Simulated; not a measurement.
MnPt: a faulty run and its cure

Someone meant to compute MnPt with PBE, plane waves and PAW and wrote this input.

```yaml
crystal:
  lattice:
    - [2.83, 0.0, 0.0]
    - [0.0, 2.83, 0.0]
    - [0.0, 0.0, 3.66]
  atoms:
    - { symbol: Mn, position: [0.0, 0.0, 0.0] }
    - { symbol: Pt, position: [0.5, 0.5, 0.5] }
basis:
  ecutwfc: 420
kpoints:
  mp_grid: { grid: [14, 14, 12] }
hamiltonian:
  xc: pbe
scf:
  occupations: { method: gaussian, width: 0.1 }
output:
  forces: true
  stress: true
  eigenvalues: true
magnetization:
  spin_orbit: true
```

Command:

```bash
dft run input.yaml --threads 1 --pin off --max-ram 2560MiB --backend cpu --events-out ev --progress --plain --runs-dir out
```

The program printed:

```text
Error: inconsistent input (magnetization.spin_orbit, magnetization.noncollinear): true requires noncollinear: true — spin–orbit coupling acts on 2-spinor wavefunctions; set both flags
```

Question: Which fault does the input hold?
A. A cutoff meant in rydberg typed as eV
B. Spin-orbit coupling without non-collinear spin
C. An unconverged density accepted at the iteration limit
D. One k-point for a metal
E. Plain mixing at a large step in a long cell

Answer: B. The coupling acts on two-component spinors. The cure is the spin-orbit key removed, as no coupling was intended (to keep it, non-collinear spin must be switched on).

The change to the input:

```diff
 crystal:
   atoms:
-    - { symbol: Mn, position: [0.0, 0.0, 0.0] }
-    - { symbol: Pt, position: [0.5, 0.5, 0.5] }
+    - { symbol: Mn, position: [0.0, 0.0, 0.0], spin: 4.05 }
+    - { symbol: Pt, position: [0.5, 0.5, 0.5], spin: 0.42 }
 magnetization:
-  spin_orbit: true
+  spin_polarized: true
```

Result of the mended run: a pressure of 4.70 GPa, no gap, site moments (μB) Mn +3.75, Pt +0.39.

The mended run took 31 s on 1 thread of Arm Neoverse V1 (shared host), peak memory 0.52 GiB.